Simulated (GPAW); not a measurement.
Zr:

```
Zr
1.0
     3.23200    0.00000    0.00000
    -1.61600    2.79899    0.00000
     0.00000    0.00000    5.14700
Zr
2
Direct
  0.66667 0.33333 0.75000
  0.33333 0.66667 0.25000
```

| Item | Value |
| --- | --- |
| Program | GPAW 26.7.0 |
| Task | relaxation of cell and atoms |
| Functional | PBEsol |
| Potentials or basis | PAW data sets generated in the run's folder for this functional |
| Cutoff | 600 eV |
| Basis | pw |
| k mesh | 8 × 8 × 5 |
| Occupations | fermi-dirac, width 0.05 eV |
| Spin | no spin polarisation |

At the start: pressure -3.5 GPa; volume 23.28 Å³/atom.

Task: How do energy, volume and symmetry change on relaxing?

Result: Over 5 steps the energy falls by 9.7 meV/atom and the volume is 22.44 Å³/atom (-3.6 %); space group P6_3/mmc (No. 194, to 0.05 Å).

Step by step:
| step | energy change (eV) | largest force (eV/Å) | pressure (GPa) | volume (Å³) |
| --- | --- | --- | --- | --- |
| 1 | 0.0000 | 0.0000 | -3.45 | 46.56 |
| 2 | -0.0091 | 0.0000 | -2.49 | 46.06 |
| 3 | -0.0182 | 0.0000 | 0.12 | 44.82 |
| 4 | -0.0184 | 0.0001 | 0.07 | 44.84 |
| 5 | -0.0193 | 0.0001 | -0.06 | 44.87 |

Final structure:
```xyz
2
Lattice="3.1784 0.0000 0.0000 -1.5892 2.7526 0.0000 0.0000 0.0000 5.1294" Properties=species:S:1:pos:R:3 pbc="T T T"
Zr    1.5892    0.9175    3.8470
Zr    0.0000    1.8350    1.2823
```

Caveat: the real-space grid changes only in steps as the cell moves.

Run time: the PBEsol cell relaxation behind this (2 atoms in its input) took 84 s on one thread of Arm Neoverse V2. The host was shared, so the time is rough.
